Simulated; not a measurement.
**One relaxed cell of PbClF at several levels**

A database entry relaxed whole under PBEsol at zero pressure (P4/nmm, No. 129):

```
Pb Cl F
1.0
     4.06755    0.00000    0.00000
     0.00000    4.06755    0.00000
     0.00000    0.00000    7.19546
Pb Cl F
2 2 2
Direct
  0.00000 0.50000 0.20736
  0.50000 0.00000 0.79264
  0.00000 0.50000 0.64705
  0.50000 0.00000 0.35295
  0.00000 0.00000 0.00000
  0.50000 0.50000 0.00000
```

Its volume is 19.84 Å³ an atom, -2.3 % against the entry's 20.32, which is old or was flagged in a check.

Single points on this cell with plane-wave PAW DFT (hybrids 420 eV; fermi-dirac occupations of width 0.020 eV; no moments): HSE06 on a 6×6×4 Γ-centred mesh; PBE0 on a 6×6×4 Γ-centred mesh. A PBEsol run on the same cell placed the band edges, to judge whether these meshes hold them.

**Question.** How do gap, pressure and charges move from level to level?

**Answer.** The runs give:

```csv
level,"gap (eV), or kind",pressure (GPa),Bader charge of Pb (e),Bader charge of Cl (e),Bader charge of F (e)
HSE06,4.62,2.3,+1.54,-0.72,-0.82
PBE0,5.31,2.2,+1.54,-0.72,-0.82
```

PBE0 keeps its exact exchange at long range, where HSE06 screens it, and its gap is wider by 0.70 eV on their common mesh. Under PBEsol spin-orbit coupling moves the gap by -0.31 eV, which both lack.

Caveats: the relaxation kept the start's symmetry; HSE06 is read on its mesh and at the zone's corners, PBE0 on its mesh alone; hybrid pressures are good to a few tenths of a GPa; pressure is positive in compression.

Run times: 5 timed runs behind this (inputs of 6 atoms) needed 38 s to 8.8 min of wall time each (median 1.9 min), on 2 threads of Intel Xeon Platinum 8259CL (Skylake/Cascade Lake). Launch command: `dft run input.yaml --threads 2 --pin off --max-ram 5632MiB --backend cpu --events-out ev --progress --plain --runs-dir out`. The hosts were shared, so the times are rough. The program was a development build.
